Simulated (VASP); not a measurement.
# MnAu4 in VASP: convergence with SIGMA

Crystal: MnAu4.

```xyz
5
Lattice="-3.2653 3.2653 2.0011 3.2653 -3.2653 2.0011 3.2653 3.2653 -2.0011" Properties=species:S:1:pos:R:3 pbc="T T T"
Au    1.3362    3.9284    0.0000
Au    0.6631    1.9290    2.0011
Au    2.6021    1.3362    0.0000
Au    1.9290   -0.6631    2.0011
Mn    0.0000    0.0000    0.0000
```

The cell is a database's computed one.

| Property | Result |
| --- | --- |
| Program | VASP 6.6.1 |
| Task | single point |
| Functional | PBE |
| Potentials or basis | VASP PAW PBE potentials, release 64 (Au, Mn_pv) |
| Cutoff | 520 eV |
| k mesh | 8 × 8 × 8 |
| Occupations | methfessel-paxton, width 0.3 eV |
| Spin | collinear spin, ferromagnetic start |
| Starting moments | [0.0, 0.0, 0.0, 0.0, 4.0] μB |

These are the settings of the first run; the series varies SIGMA, with any setting tied to it.

Hardware: 1 thread of Intel(R) Xeon(R) Platinum 8559C (Emerald Rapids), on a shared host.

```tsv
SIGMA	energy less the tightest run, at zero smearing (meV/atom)	pressure (GPa)	largest site moment (μB)	SCF cycles	CPU time (s)	peak memory (GiB)
0.3 eV	-0.01	1.67	3.96	14	380	0.52
0.2 eV	0.09	1.69	3.96	14	430	0.52
0.15 eV	0.09	1.71	3.97	14	400	0.52
0.1 eV	0.05	1.74	3.97	14	390	0.51
0.05 eV	0.00	1.77	3.98	14	390	0.52
0.02 eV	-0.01	1.76	3.97	14	410	0.51
0.01 eV	0.00	1.77	3.98	14	410	0.52
```

Against the tightest run, the energy stays within 1 meV/atom from 0.3 eV on; the pressure stays within 0.1 GPa from 0.3 eV on; the largest site moment stays within 0.02 μB from 0.3 eV on. Narrower smearing needs a denser k mesh, so at a fixed mesh the narrowest width isn't the most accurate. The tightest run that finished is the yardstick and may itself not be fully converged.

Spin-orbit coupling is left out, which matters for the levels of Au.
